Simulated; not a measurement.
**Strain response of NbRh**

Method: DFT PBEsol, scalar-relativistic, plane waves, PAW. Settings: 420 eV cutoff, 12×18×12 k-mesh, Gaussian smearing of 0.10 eV, no spin polarisation.

Reference structure (relaxed):

```
Nb Rh
1.0
     4.51700    0.00000    0.00000
     0.00000    2.80298    0.00000
     0.00000    0.00000    4.86426
Nb Rh
2 2
Direct
  0.25000 0.00000 0.19509
  0.75000 0.00000 0.80491
  0.25000 0.50000 0.68668
  0.75000 0.50000 0.31332
```

Deformation: all cell vectors scaled alike, the atoms relaxed, all within the symmetry that the strain leaves. Energies are extrapolated to zero smearing. On this cell's mesh the reference holds a stress of up to 0.31 GPa.

```
strain (%)  ΔE (meV/atom) a (Å) b (Å) c (Å)
      -4.5          244.5  4.314  2.677  4.645
      -3.0          103.4  4.381  2.719  4.718
      -1.5           24.7  4.449  2.761  4.791
      +0.0            0.0  4.517  2.803  4.864
      +1.5           21.8  4.585  2.845  4.937
      +3.0           83.4  4.653  2.887  5.010
      +4.5          178.5  4.720  2.929  5.083
```

Problem. What stiffness (1/V) d²E/dε² at zero strain does a cubic fit over all points give?

Solution. A cubic fit gives (1/V) d²E/dε² = 2175 GPa at zero strain (nine times the bulk modulus at fixed shape).

Wall time of the runs with 4 atoms in the input, where recorded: PBEsol single point, 44 s; PBEsol relaxation (6 runs), 2.8 to 3.8 min each. They ran on one thread of Arm Neoverse V1. The times give a sense of scale, and aren't a controlled comparison. The hosts were shared, and the program was a development build.
